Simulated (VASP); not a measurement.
# Ga2AsP (R3m) in VASP: notebook

One crystal, Ga2AsP, is run at these levels: PBEsol; tasks: single point.

Everything below comes from runs of VASP 6.6.1. Logs are shortened: lines on timing, memory, paths and dates and some standing lists are left out, and cuts for length are marked.

## Step 1: Starting point

Symmetry: R3m, No. 160, trigonal system. The conventional cell has a = 3.930 Å, b = 3.930 Å, c = 19.252 Å, α = 90.00°, β = 90.00°, γ = 120.00°. As (site symmetry 3m) has 4 Ga at 2.42 to 2.45 Å as nearest neighbours. Ga (site symmetry 3m) has 1 P at 2.36 Å and 3 As at 2.42 Å as nearest neighbours. Around Ga (site symmetry 3m) lie 3 P at 2.39 Å and 1 As at 2.45 Å. Around P (site symmetry 3m) lie 4 Ga at 2.36 to 2.39 Å.

The cell comes from a database or a generator and needn't be the stable form of this composition.

## Step 2: Single point, PBEsol

The input, INCAR:

```
PREC = Accurate ; ENCUT = 280
EDIFF = 1E-6 ; ISMEAR = 0
SIGMA = 0.1 ; LREAL = False
LASPH = True ; NELM = 100
ALGO = Normal ; ISIF = 2
LWAVE = False ; LCHARG = False
GGA = PS ; ADDGRID = False
```

The input, KPOINTS:

```
regular mesh
0
Gamma
  5 5 5
```

The input, POSCAR:

```
Ga2AsP
1.0
    1.9651094380      1.1345564630      6.4172648725
   -1.9651094380      1.1345564630      6.4172648725
    0.0000000000     -2.2691129260      6.4172648725
As Ga P
1 2 1
Direct
    0.8878140000      0.8587490000      0.8719230000
    0.5139120000      0.4620610000      0.5269520000
    0.0102050000      0.0016220000      0.0001780000
    0.3712030000      0.3707640000      0.3937200000
```

Potentials or basis: VASP PAW PBE potentials, release 64 (As, Ga_d, P).

Run with:

```console
> cat potpaw_PBE.64/As/POTCAR potpaw_PBE.64/Ga_d/POTCAR potpaw_PBE.64/P/POTCAR > POTCAR
> mpirun -np 1 vasp_std > vasp.out
```

OUTCAR:

```text
PREC = Accurate
   ENCUT = 280
   EDIFF = 1E-6
   ISMEAR = 0
   LREAL = False
   LASPH = True
   NELM = 100
   ISIF = 2
   GGA = PS

 Found     63 irreducible k-points:

 Following reciprocal coordinates:
            Coordinates               Weight
  0.000000  0.000000  0.000000      1.000000
  0.200000  0.000000  0.000000      2.000000
  0.000000  0.200000  0.000000      2.000000
  0.000000  0.000000  0.200000      2.000000
  0.400000  0.000000  0.000000      2.000000
  0.000000  0.400000  0.000000      2.000000
   k-points           NKPTS =     63   k-points in BZ     NKDIM =     63   number of bands    NBANDS=     22
   number of dos      NEDOS =    301   number of ions     NIONS =      4
   total plane-waves  NPLWV =  64000
   dimension x,y,z NGX =    40 NGY =   40 NGZ =   40
   dimension x,y,z NGXF=    80 NGYF=   80 NGZF=   80
   ions per type =               1   2   1
   NGX,Y,Z   is equivalent  to a cutoff of   9.77,  9.77,  9.77 a.u.
   NGXF,Y,Z  is equivalent  to a cutoff of  19.54, 19.54, 19.54 a.u.
 SYSTEM =  unknown system
   PREC   = accura    normal or accurate (medium, high low for compatibility)
   ISTART =      0    job   : 0-new  1-cont  2-samecut
   ICHARG =      2    charge: 1-file 2-atom 10-const
   ISPIN  =      1    spin polarized calculation?
   LNONCOLLINEAR =      F non collinear calculations
   LSORBIT =      F    spin-orbit coupling
   LASPH  =      T    aspherical Exc in radial PAW
   ENCUT  =  280.0 eV  20.58 Ry    4.54 a.u.   9.29  9.29  9.29*2*pi/ulx,y,z
   NELM   =    100;   NELMIN=  2; NELMDL= -5     # of ELM steps
   EDIFF  = 0.1E-05   stopping-criterion for ELM
   LREAL  =      F    real-space projection
   EDIFFG = 0.1E-04   stopping-criterion for IOM
   NSW    =      0    number of steps for IOM
   IBRION =     -1    ionic relax: 0-MD 1-quasi-New 2-CG
   NFREE  =      0    steps in history (QN), initial steepest desc. (CG)
   ISIF   =      2    stress and relaxation
   ISYM   =      2    0-nonsym 1-usesym 2-fastsym
   POTIM  = 0.5000    time-step for ionic-motion
   TEBEG  =    0.0;   TEEND  =   0.0 temperature during run
   PSTRESS=    0.0 pullay stress
   NELECT =      36.0000    total number of electrons
   NUPDOWN=      -1.0000    fix difference up-down
   EMIN   =  10.00;   EMAX   =-10.00  energy-range for DOS
   EFERMI =   0.00;   METHOD = LEGACY
   ISMEAR =     0;   SIGMA  =   0.10  broadening in eV -4-tet -1-fermi 0-gaus
   EFERMI_NEDOS =   21; number of points for ismear=-14 and -15
   IALGO  =     38    algorithm
   IMIX   =      4    mixing-type and parameters
     AMIX     =   0.40;   BMIX     =  1.00
     AMIX_MAG =   1.60;   BMIX_MAG =  1.00
  volume/ion in A,a.u.               =      21.46       144.83
  Fermi-wavevector in a.u.,A,eV,Ry     =   1.225381  2.315633 20.429929  1.501557
  Thomas-Fermi vector in A             =   2.360421
   LORBIT       =      0    0 simple, 1 ext, 2 COOP (PROOUT), +10 PAW based schemes
   GGA     = PS    functional components
   LHFCALC =     F    Hartree Fock is set to
   AEXX    =    0.0000 exact exchange contribution
   IVDW    =     0    specifies the selected vdW correction
   LEPSILON=     F    determine dielectric tensor
   LRPA    =     F    only Hartree local field effects (RPA)
 non-spin polarized calculation
 Gauss-broadening in eV      SIGMA  =   0.10
  energy-cutoff  :      280.00
  volume of cell :       85.84
 maximum number of plane-waves:       933
 NGX is ok and might be reduce to    40
   NGX = 19   NGY = 19   NGZ = 19

 number of electron      35.9999982 magnetization

 Free energy of the ion-electron system (eV)
  ---------------------------------------------------
  ext. energy  EPLUGINS =         0.00000000
  ---------------------------------------------------
  free energy    TOTEN  =       -18.77308281 eV

  energy without entropy =      -18.77308281  energy(sigma->0) =      -18.77308281

 E-fermi :   4.6824     XC(G=0):  -9.8773

 val. band max:        4.2705029679   @ k =   0.0000   0.0000   0.0000
 cond. band min:       5.2063903518   @ k =   0.0000   0.0000   0.0000
 fundamental gap:      0.9358873839
 Fermi energy:         4.6823683587

 k-point     1 :       0.0000    0.0000    0.0000
  band No.  band energies     occupation
      1     -10.6543      2.00000
      2     -10.5836      2.00000
      3     -10.5628      2.00000
      4     -10.5098      2.00000
      5     -10.4965      2.00000
      6     -10.4885      2.00000
[... 14 lines left out ...]
     21       7.8029      0.00000
     22       7.8606      0.00000

 k-point     2 :       0.2000    0.0000    0.0000
  band No.  band energies     occupation
      1     -10.6614      2.00000
      2     -10.5873      2.00000
      3     -10.5577      2.00000
      4     -10.5116      2.00000
      5     -10.4917      2.00000
      6     -10.4872      2.00000
[... 14 lines left out ...]
     21       7.5527      0.00000
     22       8.8457      0.00000

 k-point     3 :       0.0000    0.2000    0.0000
  band No.  band energies     occupation
      1     -10.6621      2.00000
      2     -10.5909      2.00000
      3     -10.5496      2.00000
      4     -10.5110      2.00000
      5     -10.4934      2.00000
      6     -10.4871      2.00000
[... 14 lines left out ...]
     21       7.5245      0.00000
     22       8.9120      0.00000

 k-point     4 :       0.0000    0.0000    0.2000
  band No.  band energies     occupation
      1     -10.6639      2.00000
      2     -10.5803      2.00000
      3     -10.5673      2.00000
      4     -10.5126      2.00000
      5     -10.4954      2.00000
      6     -10.4822      2.00000
[... 14 lines left out ...]
     21       7.5732      0.00000
     22       8.9489      0.00000

 k-point     5 :       0.4000    0.0000    0.0000
  band No.  band energies     occupation
      1     -10.6830      2.00000
      2     -10.6014      2.00000
      3     -10.5392      2.00000
      4     -10.5126      2.00000
      5     -10.4964      2.00000
      6     -10.4790      2.00000
[... 14 lines left out ...]
     21       8.3288      0.00000
     22       9.6256      0.00000

 k-point     6 :       0.0000    0.4000    0.0000
  band No.  band energies     occupation
      1     -10.6852      2.00000
      2     -10.6012      2.00000
      3     -10.5278      2.00000
      4     -10.5128      2.00000
      5     -10.4995      2.00000
      6     -10.4799      2.00000
[... 14 lines left out ...]
     21       8.2899      0.00000
     22       9.5545      0.00000

 [... further k-points ...]

------------------------ aborting loop because EDIFF is reached ----------------------------------------

  FORCE on cell =-STRESS in cart. coord.  units (eV):
  Direction    XX          YY          ZZ          XY          YZ          ZX
  --------------------------------------------------------------------------------------
  -------------------------------------------------------------------------------------
  Total        0.7084592     -0.2149050     -1.0489548     -0.5046996     -0.1993223      0.3724011
  in kB       13.2224323     -4.0109105    -19.5773217     -9.4195358     -3.7200811      6.9503636
  external PRESSURE =      -3.4552666 kB  Pullay stress =       0.0000000 kB

 VOLUME and BASIS-vectors are now :
 -----------------------------------------------------------------------------
  energy-cutoff  :      280.00
  volume of cell :       85.84
      direct lattice vectors                 reciprocal lattice vectors
     1.965109438  1.134556463  6.417264872     0.254438756  0.146900284  0.051943209
    -1.965109438  1.134556463  6.417264872    -0.254438756  0.146900284  0.051943209
     0.000000000 -2.269112926  6.417264872     0.000000000 -0.293800568  0.051943209

 POSITION                                       TOTAL-FORCE (eV/Angst)
 -----------------------------------------------------------------------------------
      0.05712      0.00308     16.80352         0.572148     -0.947946      1.086017
      0.10189     -0.08842      9.64467        -0.641544      0.936861     -0.585083
      0.01687      0.01301      0.07704        -0.106322     -0.540536     -0.139984
      0.00086     -0.05159      7.28800         0.175718      0.551621     -0.360950
 -----------------------------------------------------------------------------------
    total drift:                               -0.000192     -0.000192      0.001226

  FREE ENERGIE OF THE ION-ELECTRON SYSTEM (eV)
  ---------------------------------------------------
  free  energy   TOTEN  =       -18.7730828083 eV

  energy  without entropy=      -18.7730828083  energy(sigma->0) =      -18.77308281
```

Run time: 52 s. Hardware: 1 thread of Intel Xeon 6975P-C (Granite Rapids), shared host; peak memory 0.25 GiB.

The run converged, but a check on its numbers failed (symmetry, net force, bounds or a known fault of this set-up), so they aren't taken as properties of the crystal.

Caveat: the cutoff lies under the usual one of these potentials, so the numbers hold a large basis-set error; the PAW data sets were made with another functional, which shifts forces and pressure a little; an odd mesh through Γ misses points on the zone boundary, where band edges often lie.

## Step 3: Single point, PBEsol

Changes to INCAR since step 2:

```diff
@@ -1,2 +1,2 @@
-PREC = Accurate ; ENCUT = 280
+PREC = Accurate ; ENCUT = 340
 EDIFF = 1E-6 ; ISMEAR = 0
```

KPOINTS is that of step 2.

The input, POSCAR:

```
Ga2AsP
1.0
    1.9651094380      1.1345564630      6.4172648725
   -1.9651094380      1.1345564630      6.4172648725
    0.0000000000     -2.2691129260      6.4172648725
As Ga P
1 2 1
Direct
    0.8750665300      0.8750665300      0.8750665300
    0.4975089600      0.4975089600      0.4975089600
    0.0024443000      0.0024443000      0.0024443000
    0.3749802200      0.3749802200      0.3749802200
```

Potentials or basis: VASP PAW PBE potentials, release 64 (As, Ga_d, P).

Run with:

```console
> cat potpaw_PBE.64/As/POTCAR potpaw_PBE.64/Ga_d/POTCAR potpaw_PBE.64/P/POTCAR > POTCAR
> mpirun -np 1 vasp_std > vasp.out
```

Wall time 26 s (1 thread of Intel Xeon 6975P-C (Granite Rapids), shared host); peak memory 0.25 GiB.

These settings aren't checked as converged: the numbers below hold their error.

Results:

```yaml
Free_energy: -18.9160 eV
Pressure: -0.4 GPa
Largest_force: 0.026 eV/Å
Band_gap_on_the_k_mesh: 0.93 eV, direct
```

Caveat: the cutoff is under 1.25 times the usual one of these potentials, so pressure, stress and relaxed cells hold a basis-set (Pulay) error; the PAW data sets were made with another functional, which shifts forces and pressure a little; an odd mesh through Γ misses points on the zone boundary, where band edges often lie.

## Step 4: Single point, PBEsol

INCAR is that of step 3.

KPOINTS is that of step 3.

The input, POSCAR:

```
Ga2AsP
1.0
    1.9651094380      1.1345564630      6.4172648725
   -1.9651094380      1.1345564630      6.4172648725
    0.0000000000     -2.2691129260      6.4172648725
As Ga P
1 2 1
Direct
    0.8878140000      0.8587490000      0.8719230000
    0.5139120000      0.4620610000      0.5269520000
    0.0102050000      0.0016220000      0.0001780000
    0.3712030000      0.3707640000      0.3937200000
```

Run with:

```console
> cat potpaw_PBE.64/As/POTCAR potpaw_PBE.64/Ga_d/POTCAR potpaw_PBE.64/P/POTCAR > POTCAR
> mpirun -np 1 vasp_std > vasp.out
```

Wall time 63 s (1 thread of Intel Xeon 6975P-C (Granite Rapids), shared host); peak memory 0.28 GiB.

These settings aren't checked as converged: the numbers below hold their error.

What came out:

```yaml
Free_energy: -18.7814 eV
Pressure: 0.1 GPa
Largest_force: 1.551 eV/Å
Band_gap_on_the_k_mesh: 0.94 eV, direct
```

Caveat: the cutoff is under 1.25 times the usual one of these potentials, so pressure, stress and relaxed cells hold a basis-set (Pulay) error; the PAW data sets were made with another functional, which shifts forces and pressure a little; an odd mesh through Γ misses points on the zone boundary, where band edges often lie.

## Step 5: Single point, PBEsol

Changes to INCAR since step 4:

```diff
@@ -1,2 +1,2 @@
-PREC = Accurate ; ENCUT = 340
+PREC = Accurate ; ENCUT = 400
 EDIFF = 1E-6 ; ISMEAR = 0
```

KPOINTS is that of step 4.

The input, POSCAR:

```
Ga2AsP
1.0
    1.9651094380      1.1345564630      6.4172648725
   -1.9651094380      1.1345564630      6.4172648725
    0.0000000000     -2.2691129260      6.4172648725
As Ga P
1 2 1
Direct
    0.8750665300      0.8750665300      0.8750665300
    0.4975089600      0.4975089600      0.4975089600
    0.0024443000      0.0024443000      0.0024443000
    0.3749802200      0.3749802200      0.3749802200
```

Run with:

```console
> cat potpaw_PBE.64/As/POTCAR potpaw_PBE.64/Ga_d/POTCAR potpaw_PBE.64/P/POTCAR > POTCAR
> mpirun -np 1 vasp_std > vasp.out
```

It took 35 s on 1 thread of Intel Xeon 6975P-C (Granite Rapids), shared host; peak memory 0.32 GiB.

These settings aren't checked as converged: the numbers below hold their error.

Results:

```
Free energy            : -18.9147 eV
Pressure               : -0.5 GPa
Largest force          : 0.026 eV/Å
Band gap on the k mesh : 0.93 eV, direct
```

Caveat: the PAW data sets were made with another functional, which shifts forces and pressure a little; an odd mesh through Γ misses points on the zone boundary, where band edges often lie.

## Step 6: The reference run

An earlier run on the cell as given: functional PBE; potentials or basis VASP PAW PBE potentials, release 64 (As, Ga_d, P); cutoff 520 eV; k mesh 8 × 8 × 8; occupations fermi-dirac, width 0.05 eV; no spin polarisation.

- Pressure: 2.7 GPa
- Largest force: 0.054 eV/Å
- Band gap on the k mesh: 0.99 eV, direct
